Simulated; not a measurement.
A series in volume per atom on Ga

All results are calculated. Periodic Kohn-Sham DFT of a crystal at fixed atoms; pressure and stress are positive in compression; the energy is the free energy less that of spherical unpolarised free atoms; site moments are those in the method's own spheres, positive along +z.

Cell of the first row (space group I4/mmm, No. 139):
```
CELL_PARAMETERS angstrom
-1.37560 1.37560 2.18390
1.37560 -1.37560 2.18390
1.37560 1.37560 -2.18390
ATOMIC_POSITIONS crystal
Ga 0.00000 0.00000 0.00000
```

Settings of every row: method all-electron LAPW; functional PBE; relativity scalar; k mesh 16x16x16; filling fermi-dirac; smearing width 0.03 eV; basis error target 1 meV/atom; nucleus gaussian.

Atom start moment: 0 on all atoms.

| row | volume per atom (Å³) | energy less free atoms (eV/atom) | pressure (GPa) |
| --- | --- | --- | --- |
| 1 | 16.53 | -2.8235 | 9.346 |
| 2 | 17.048 | -2.8494 | 6.767 |
| 3 | 17.575 | -2.8679 | 4.498 |
| 4 | 18.103 | ? | ? |
| 5 | 18.63 | -2.8848 | 0.836 |

Question: what energy less free atoms and pressure should row 4 give?

Worked fit of energy less free atoms. Take u = (V_r/V)^(2/3) − 1 with V_r = 17.311 Å³ an atom, which is twice the finite (Eulerian) strain; such expansions in the strain, on which the Birch-Murnaghan equation of state is built, carry the rest volume and the bulk modulus. The shown rows have u = 0.03126, 0.01026, -0.01004, -0.04778. Least squares give energy less free atoms = −2.85957 + 0.9066 × u + 7.921 × u² eV/atom; a straight line predicts inner rows, each left out in turn, worse (root mean square 0.0078 against 6.8e-05 eV/atom). All shown rows lie on it to the printed digit. The withheld row has u = -0.02938, so the fit gives −2.85957 + 0.9066 × (-0.02938) + 7.921 × (-0.02938)² = -2.8794 eV/atom.

The calculation gave -2.8793 eV/atom. The fit lies 0.0001 eV/atom (0.16 % of the column's range) below it, one unit of the last digit.

Worked fit of pressure. Take u = (V_r/V)^(2/3) − 1 with V_r = 17.311 Å³ an atom, which is twice the finite (Eulerian) strain; such expansions in the strain, on which the Birch-Murnaghan equation of state is built, carry the rest volume and the bulk modulus. The shown rows have u = 0.03126, 0.01026, -0.01004, -0.04778. Least squares give pressure = 5.5938 + 111.923 × u + 258.53 × u² GPa; a straight line predicts inner rows, each left out in turn, worse (root mean square 0.25 against 0.0048 GPa). The rows lie off it by 0.001, -0.002, 0.002, 0.000. The withheld row has u = -0.02938, so the fit gives 5.5938 + 111.923 × (-0.02938) + 258.53 × (-0.02938)² = 2.529 GPa.

The calculation gave 2.524 GPa. The fit lies 0.005 GPa (0.059 % of the column's range) above it; its largest miss of a shown row is 0.002 GPa.

Timing: 5 timed runs behind this took 15 to 18 s of wall time each (median 16 s), on one thread of AMD EPYC 7B13 (Zen 3). Launch command: `dft run input.yaml --threads 1 --pin off --max-ram 2048MiB --backend cpu --events-out ev --progress --plain --runs-dir out`. The hosts were shared, and the program was a development build.
